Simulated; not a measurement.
Runs of the program on NaFeO2. It takes space group R-3m (No. 166, trigonal). The conventional cell has a = 3.018 Å, b = 3.018 Å, c = 16.011 Å, α = 90.00°, β = 90.00°, γ = 120.00°. Around Fe (site symmetry -3m) lie 6 O at 2.06 Å. Na (site symmetry -3m) has 6 O at 2.35 Å as nearest neighbours. Around O (site symmetry 3m) lie 3 Fe at 2.06 Å and 3 Na at 2.35 Å. The cell is a database's computed one.

```csv
task,level,cell,k mesh,points for each segment of the path,mesh quality,gap on the mesh (eV),pressure (GPa),moment (μB),largest force (eV/Å)
band structure,HSE03,as given,5 × 5 × 5,4,coarse,2.55,0.1,5.00,0.25
band structure,LDA,as given,10 × 10 × 10,14,not flagged,none,-9.2,4.30,0.48
relaxation of cell and atoms,BLYP,relaxed,10 × 10 × 10,-,not flagged,-,0.0,4.91,-
band structure,PBEsol,as given,10 × 10 × 10,14,not flagged,none,-0.7,4.79,0.10
band structure,HSEsol,as given,5 × 5 × 5,4,coarse,(a),(b),5.00,0.43
```

Alike in all rows: potentials or basis built-in PAW; spin collinear, ferromagnetic start; cutoff (eV) 420; smearing fermi-dirac 0.05 eV.

**Question.** Estimate the missing entries.

**Answer.** (a) 2.75; (b) -4.2.

Caveats: some runs use coarse meshes; a cell with one magnetic atom can't hold antiferromagnetic order, which such compounds often take; the PAW data sets come from PBE, with cores solved anew for the run's functional, which leaves a small shift of forces and pressure; the magnetic or orbital state may not be the lowest (some runs); the k mesh misses the band edges, so the gap on the mesh is wider than the one along the path (some runs); the thresholds are loose for stress (some runs); semilocal functionals often make such compounds metallic where correlation or magnetic order opens a gap, which also shifts bond lengths (some runs); the plane-wave basis is chosen anew once the cell has moved, so the energies of steps on either side of that aren't comparable (some runs).

A gap of «none» marks a metal or a gap under the smearing width.

Runs at the PBE level aren't shown here.

Wall-clock times with 4 atoms in the input: PBEsol band structure, 9.6 s; LDA band structure, 32 s; BLYP cell relaxation, 61 s; HSEsol band structure, 7.6 min; HSE03 band structure, 7.6 min. They ran on 2 threads of Intel Xeon 6975P-C (Granite Rapids) or Intel Xeon Platinum 8259CL (Skylake/Cascade Lake). Launch command: `dft run input.yaml --threads 2 --pin off --max-ram 5632MiB --backend cpu --events-out ev --progress --plain --runs-dir out`. This isn't a like-for-like benchmark. The hosts were shared with other jobs. The program was a development build.
